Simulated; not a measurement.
The calculation used DFT PBE, scalar-relativistic, plane waves, PAW. Settings: cutoff 420 eV, Γ-centred meshes spaced at most about 0.3 Å⁻¹, and about 0.25 Å⁻¹ or finer for metals (2π included), Gaussian smearing. No spin polarisation.

These are static total energies at zero pressure.

Two relaxed structures of LuH3:

1.

Space group Fm-3m (No. 225). a = 5.007 Å, b = 5.007 Å, c = 5.007 Å, α = 90.00°, β = 90.00°, γ = 90.00°
```
atom  site  symmetry       x       y       z
  Lu    4a      m-3m  0.0000  0.0000  0.0000
   H    8c      -43m  0.2500  0.7500  0.7500
   H    4b      m-3m  0.5000  0.0000  0.0000
```

2.

Space group P-3c1 (No. 165). a = 6.127 Å, b = 6.127 Å, c = 6.407 Å, α = 90.00°, β = 90.00°, γ = 120.00°
```csv
atom,site,symmetry,x,y,z
Lu,6f,.2.,0.6626,0.0000,0.2500
H,12g,1,0.3209,0.9680,0.4095
H,2a,32.,0.0000,0.0000,0.2500
H,4d,3..,0.6667,0.3333,0.3135
```

Problem. Which form is favoured at zero pressure, and by what margin per atom?

Solution. Cell 2 is lower, by 100 meV/atom. Cell 1 has the BiF3 (D0_3) type, space group Fm-3m (No. 225), 7.8 Å³/atom and no gap on its mesh; cell 2 has space group P-3c1 (No. 165), 8.7 Å³/atom and a gap of 0.01 eV. Counting H atoms around Lu (those within 1.25 times the shortest such distance or 1.15 times the sum of covalent radii, 1.27 where that leaves under three; a plus sign parts nearer from farther groups), cell 1 has Lu 8+6 and cell 2 has Lu 11. The lower one is the more open, so pressure narrows the difference. In cell 1, Lu has 8 H at 2.17 Å and 6 H at 2.50 Å; H on a site of symmetry -43m is surrounded by 4 H at 2.17 Å, 4 Lu at 2.17 Å and 6 H at 2.50 Å; H on a site of symmetry m-3m is surrounded by 8 H at 2.17 Å and 6 Lu at 2.50 Å. In cell 2, Lu has 9 H at 2.07–2.25 Å and 2 H at 2.44 Å; H on a site of symmetry 1 has 1 H at 2.07 Å, 3 Lu at 2.18–2.25 Å, 6 H at 2.27–2.37 Å, 1 Lu at 2.44 Å and 1 H at 2.59 Å; H on a site of symmetry 32 is surrounded by 3 Lu at 2.07 Å and 6 H at 2.31 Å; 1 more site not described. Origin: cell 1, invented; cell 2, reached from a Materials Project cell.

The zero gap of Fm-3m may come from the functional, which often closes small gaps. With hydrogen, zero-point motion can shift such differences by 10 meV/atom or more. Cells relaxed within their symmetry can be saddle points.
